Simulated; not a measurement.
Equilibrium volume of AgF by functional

```cif
data_structure
_symmetry_space_group_name_H-M 'Fm-3m'
_symmetry_Int_Tables_number 225
_cell_length_a 4.9218
_cell_length_b 4.9218
_cell_length_c 4.9218
_cell_angle_alpha 90.000
_cell_angle_beta 90.000
_cell_angle_gamma 90.000
_cell_volume 119.22
loop_
_atom_site_label
_atom_site_type_symbol
_atom_site_symmetry_multiplicity
_atom_site_Wyckoff_symbol
_atom_site_fract_x
_atom_site_fract_y
_atom_site_fract_z
_atom_site_occupancy
Ag1 Ag 4 a 0.00000 0.00000 0.00000 1
F1 F 4 b 0.50000 0.00000 0.00000 1
```

The runs use the primitive cell with vectors (0.000, 2.461, 2.461), (2.461, 0.000, 2.461), (2.461, 2.461, 0.000) Å, to which the k mesh refers.

The cell is the one relaxed in the Materials Project (mp-7592), not relaxed further here; entries there can be hypothetical.

All-electron LAPW, scalar-relativistic.

Sampling and basis: a Γ-centred 13×13×13 k mesh, Fermi–Dirac smearing of 0.05 eV, basis error target 0.5 meV/atom, no spin polarisation.

With r²SCAN, a Birch–Murnaghan fit over five volumes gives V0 = 14.89 Å³/atom, B0 = 74.8 GPa and B0′ = 5.18. At the listed cell (14.90 Å³/atom) the functionals give these pressures:

```csv
functional,P (GPa)
r²SCAN,-0.07
LDA,-6.28
PBEsol,-1.51
PBE,4.13
```

Question: Taking the stiffness at this cell, B = B0 + B0′P = 74.4 GPa, to hold for all functionals, estimate each one's zero-pressure volume for this shape.

Answer: Murnaghan's form from the cell, V0 = V (1 − B0′P/B)^(−1/B0′), gives LDA 13.89, PBEsol 14.62, PBE 15.91 Å³/atom, against 14.89 for r²SCAN; in length, LDA -2.3 %, PBEsol -0.6 %, PBE +2.2 % from r²SCAN. Each functional's own stiffness differs, by 20 to 30 % at times, and the shifts of volume are uncertain by as much.

Question: A second LDA run at V/V(cell) = 1.04 gives -8.39 GPa. Use both LDA points to improve its estimate.

Answer: The mean modulus over that step is −ΔP/Δln V = 54 GPa. A Murnaghan curve with the same B0′ through both points has B0 = 92 GPa and V0 = 13.70 Å³/atom, which replaces the first estimate of 13.89.

Question: A second PBEsol run at V/V(cell) = 1.04 gives -3.89 GPa. Use both PBEsol points to improve its estimate.

Answer: The mean modulus over that step is −ΔP/Δln V = 61 GPa. A Murnaghan curve with the same B0′ through both points has B0 = 75 GPa and V0 = 14.59 Å³/atom, which replaces the first estimate of 14.62.

Timing: 10 timed runs behind this (inputs of 2 atoms) needed 16 to 27 s of wall time each (median 19 s), on one thread (processor not recorded). The program was a development build.
